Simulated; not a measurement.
Runs of the program on LuSb. Symmetry: Fm-3m, No. 225, cubic system. The conventional cell has a = 6.079 Å, b = 6.079 Å, c = 6.079 Å, α = 90.00°, β = 90.00°, γ = 90.00°. Lu (site symmetry m-3m) is surrounded by 6 Sb at 3.04 Å. Sb (site symmetry m-3m) is surrounded by 6 Lu at 3.04 Å. The cell is a database's computed one.

```csv
task,level,cell,cutoff (eV),points for each segment of the path,gap on the mesh (eV),pressure (GPa),relaxed volume (Å³/atom)
relaxation of cell and atoms,PBEsol+D3(BJ)+ATM,relaxed,420,-,none,0.0,26.01
relaxation of cell and atoms,BLYP+D4,relaxed,420,-,-,0.0,(a)
band structure,PBEsol,as given,420,14,none,-2.5,-
band structure,LDA,as given,420,14,none,-4.7,-
```

Alike in all rows: potentials or basis built-in PAW; no spin polarisation; k mesh 8 × 8 × 8; smearing fermi-dirac 0.05 eV.

Task: Fill in the values left out.

Result: (a) 27.93.

Caveats: the PAW data sets come from PBE, with cores solved anew for the run's functional, which leaves a small shift of forces and pressure; the plane-wave basis is chosen anew once the cell has moved, so the energies of steps on either side of that aren't comparable (some runs); pairwise dispersion overbinds metals, which lowers pressure and volume (some runs); the potentials were made for another functional, which shifts forces and pressure (some runs).

A k mesh can miss the band edges, and the runs leave out spin-orbit coupling on Lu, Sb.

A gap of «none» marks a metal or a gap under the smearing width.

Not every run made on this cell is shown here.

Time and hardware: 4 timed runs behind this (inputs of 2 atoms) needed 2.4 to 6.9 s of wall time each, on 2 threads of AMD EPYC 7R43 (Zen 3) or Intel Xeon Platinum 8488C (Sapphire Rapids). Of these: PBEsol band structure, 2.4 s; LDA band structure, 3.3 s; BLYP+D4 cell relaxation, 3.4 s. The times give a sense of scale, and aren't a controlled comparison. The hosts were shared, so the times are rough. The program was a development build.
